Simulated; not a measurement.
Crystal: ZnGeAs2.

```
CELL_PARAMETERS angstrom
-2.83500 2.83500 5.57500
2.83500 -2.83500 5.57500
2.83500 2.83500 -5.57500
ATOMIC_POSITIONS crystal
As 0.13900 0.62500 0.01400
As 0.87500 0.86100 0.48600
As 0.61100 0.12500 0.98600
As 0.37500 0.38900 0.51400
Ge 0.25000 0.75000 0.50000
Ge 0.50000 0.50000 0.00000
Zn 0.75000 0.25000 0.50000
Zn 0.00000 0.00000 0.00000
```

* Program: an electronic-structure code
* Task: relaxation of cell and atoms
* Functional: r2SCAN
* Potentials or basis: built-in PAW
* Cutoff: 500 eV (not typed: the program's choice for these potentials)
* k mesh: 7 × 7 × 7
* Occupations: fermi-dirac, width 0.05 eV
* Spin: no spin polarisation

At the start: volume 22.40 Å³/atom.

Where does the relaxation end?

It ends after 5 steps and the volume is 22.53 Å³/atom (+0.6 %); space group I-42d (No. 122, to 0.05 Å).

The path:
```
step  energy change (eV)  largest force (eV/Å)  volume (Å³)
   1              0.0000                0.7902       179.23
   2             -0.1123                0.0831       180.24
   3             -0.1172                0.0049       180.28
   4             -0.1172                0.0005       180.22
   5             -0.1174                0.0005       180.22
```

Final structure:
```cif
data_structure
_symmetry_space_group_name_H-M 'P 1'
_symmetry_Int_Tables_number 1
_cell_length_a 6.8884
_cell_length_b 6.8884
_cell_length_c 6.8884
_cell_angle_alpha 131.366
_cell_angle_beta 131.366
_cell_angle_gamma 71.232
_cell_volume 180.22
loop_
_atom_site_label
_atom_site_type_symbol
_atom_site_fract_x
_atom_site_fract_y
_atom_site_fract_z
_atom_site_occupancy
As1 As 0.12602 0.62500 0.00102 1
As2 As 0.87500 0.87398 0.49898 1
As3 As 0.62398 0.12500 0.99898 1
As4 As 0.37500 0.37602 0.50102 1
Ge1 Ge 0.25000 0.75000 0.50000 1
Ge2 Ge 0.50000 0.50000 0.00000 1
Zn1 Zn 0.75000 0.25000 0.50000 1
Zn2 Zn 0.00000 0.00000 0.00000 1
```

Caveat: the plane-wave basis is chosen anew once the cell has moved, so the energies of steps on either side of that aren't comparable; the PAW data sets come from PBE, with cores solved anew for the run's functional, which leaves a small shift of forces and pressure.

The r2SCAN cell relaxation behind this (8 atoms in its input) took 2.6 min (wall time) on 4 threads of Arm Neoverse V2, with a peak memory of 1.4 GiB. The command was `dft run input.yaml --threads 4 --pin off --max-ram 11264MiB --backend cpu --events-out ev --progress --plain --runs-dir out`. The host was shared with other jobs. The program was a development build.
